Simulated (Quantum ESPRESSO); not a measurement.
**K2Se: equation of state with LDA**

K2Se:

```xyz
3
Lattice="0.0000 3.8380 3.8380 3.8380 0.0000 3.8380 3.8380 3.8380 0.0000" Properties=species:S:1:pos:R:3 pbc="T T T"
Se    0.0000    0.0000    0.0000
K     5.7570    5.7570    5.7570
K     1.9190    1.9190    1.9190
```

```json
{
 "Program": "Quantum ESPRESSO 7.5",
 "Task": "equation of state",
 "Functional": "LDA",
 "Potentials or basis": "GBRV 1.5 LDA",
 "Cutoff": "612 eV",
 "Density cutoff": "4898 eV",
 "k mesh": "6 × 6 × 6",
 "Occupations": "fermi-dirac, width 0.05 eV",
 "Spin": "no spin polarisation",
 "Form of the LDA correlation": "PZ81",
 "Mixing beta": "0.5",
 "Most SCF iterations": "120",
 "SCF threshold": "6e-10 Ry"
}
```

- Equilibrium volume: 34.47 Å³/atom (rough: see the caveat)
- Bulk modulus: 19.8 GPa (rough)

Energy against volume, from the lowest point:
```csv
volume (Å³/atom),energy (meV/atom)
35.428,0.00
36.182,3.28
36.936,8.16
37.690,14.43
38.444,22.02
39.197,30.74
39.951,40.48
```

All runs of the series together: 2.9 min on 2 threads of Intel(R) Xeon(R) Platinum 8488C (Sapphire Rapids), on a shared host.

Caveat: the minimum lies near or beyond the end of the volumes run.
